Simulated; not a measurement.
# Zone-centre phonons of Ni$_{3}$Ge at 2 GPa: input and output

Computed with DFT PBE, scalar-relativistic, plane waves, PAW.

Launched with:
```bash
dft run input.yaml --threads 2 --pin off --max-ram 7168MiB --backend cpu --events-out ev --progress --plain --runs-dir out
```

Input (bare energies are in eV):
```yaml
crystal:
  lattice:
    - [3.5680720225, 0.0, 0.0]
    - [0.0, 3.5680720225, 0.0]
    - [0.0, 0.0, 3.5680720225]
  atoms:
    - { symbol: Ni, position: [0.5, 0.0, 0.5] }
    - { symbol: Ni, position: [0.0, 0.5, 0.5] }
    - { symbol: Ni, position: [0.5, 0.5, 0.0] }
    - { symbol: Ge, position: [0.0, 0.0, 0.0] }
basis:
  ecutwfc: 420
kpoints:
  mp_grid: { grid: [12, 12, 12] }
hamiltonian:
  xc: pbe
scf:
  occupations: { method: fermi_dirac, width: 0.15 }
output:
  eigenvalues: true
phonons:
  method: dfpt
  eigenvectors: true
```

Results section of the output:
```
--- Phonons (Γ-DFPT): 3 representative perturbations + reference, on 343 of 1728 k-points (Σ response iterations 11) ---
  k mesh reduced under 8 symmetry operations, with k and −k counted as one. Each operation leaves every solved displacement unchanged or reverses it
  ASR residual: 7.039e-4 → 0.000e0 eV/Å²; symmetrization residual: 1.147e-5 eV/Å²
  ASR residual per site (eV/Å²): 7.04e-4 7.04e-4 7.04e-4 1.56e-5
  Γ frequencies (cm⁻¹): 0.00 0.00 0.00 165.16 165.16 165.16 185.01 185.01 185.01 284.98 284.98 284.98
  non-analytic LO–TO correction: not included (Born effective charges unavailable; polar crystals: no LO–TO splitting at Γ)
```

It took 2.3 min on 2 threads of Arm Neoverse V2 (shared host), peak memory 2.3 GiB.

In a metal, frequencies and elastic constants depend on the k mesh and the smearing, soft modes and shear constants most. Spin polarisation was left out, and a magnetic state may lie lower.